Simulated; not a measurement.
# How much do the gradients of NaSrPO₄ depend on the method?

Cell: a Materials Project structure (computed, not necessarily an observed phase), taken as it stands.

Space group Pnma (No. 62); a = 7.1168, b = 5.5083, c = 9.7744 Å.

```
site  Wyckoff  site symmetry       x       y       z
  Na       4c            .m.  0.1746  0.2500  0.4289
  Sr       4c            .m.  0.4909  0.2500  0.6985
   P       4c            .m.  0.2304  0.2500  0.0791
 O13       8d              1  0.3035  0.4816  0.1524
 O21       4c            .m.  0.0116  0.2500  0.0776
 O25       4c            .m.  0.8051  0.2500  0.5717
```

One atom of each set is listed.

First run. The numbers come from a DFT calculation (PBE, plane waves and PAW, scalar-relativistic, 420 eV cutoff, Γ-centred 3×4×2 k-points, Fermi–Dirac smearing 0.02 eV).

| site | V_zz (10²¹ V/m²) | η |
| --- | --- | --- |
| Na | 0.41 | 0.67 |
| Sr | 4.49 | 0.93 |
| P | 0.51 | 0.33 |
| O13 | 7.93 | 0.09 |
| O21 | 8.28 | 0.02 |
| O25 | 8.22 | 0.04 |

Second run. The same atoms and settings, except that the functional is r2SCAN and the cutoff is 500 eV.

(1) What does the second run give?

Results:

(1) 

```json
{"site": "Na", "V_zz": "0.42", "η": "0.70", "change of V_zz": "+0.01"}
{"site": "Sr", "V_zz": "4.72", "η": "0.93", "change of V_zz": "+0.23"}
{"site": "P", "V_zz": "0.54", "η": "0.26", "change of V_zz": "+0.03"}
{"site": "O13", "V_zz": "8.04", "η": "0.08", "change of V_zz": "+0.11"}
{"site": "O21", "V_zz": "8.49", "η": "0.02", "change of V_zz": "+0.21"}
{"site": "O25", "V_zz": "8.38", "η": "0.06", "change of V_zz": "+0.16"}
```

The largest change of V_zz is on Sr, from 4.49 to 4.72. In per cent, |V_zz| changes by +5 on Sr, +6 on P, +1 to +2 on O (all sites that start above 0.5).

Without spin–orbit coupling (the program notes it for Sr) the gradients can shift by some per cent, and by up to a factor of two, as the program warns.
For the second run: The largest force is 0.6 eV/Å, so the atoms aren't at the calculated equilibrium and relaxing them would move these values.

Cost: of two timed runs behind this (inputs of 28 atoms), the shorter needed 61 s of wall time and the longer 2.1 min, on one thread of Intel Xeon Platinum 8259CL (Skylake/Cascade Lake). Launch command: `dft run input.yaml --threads 1 --pin off --max-ram 2560MiB --backend cpu --events-out ev --progress --plain --runs-dir out`. The hosts were shared, so the times are rough. The program was a development build.
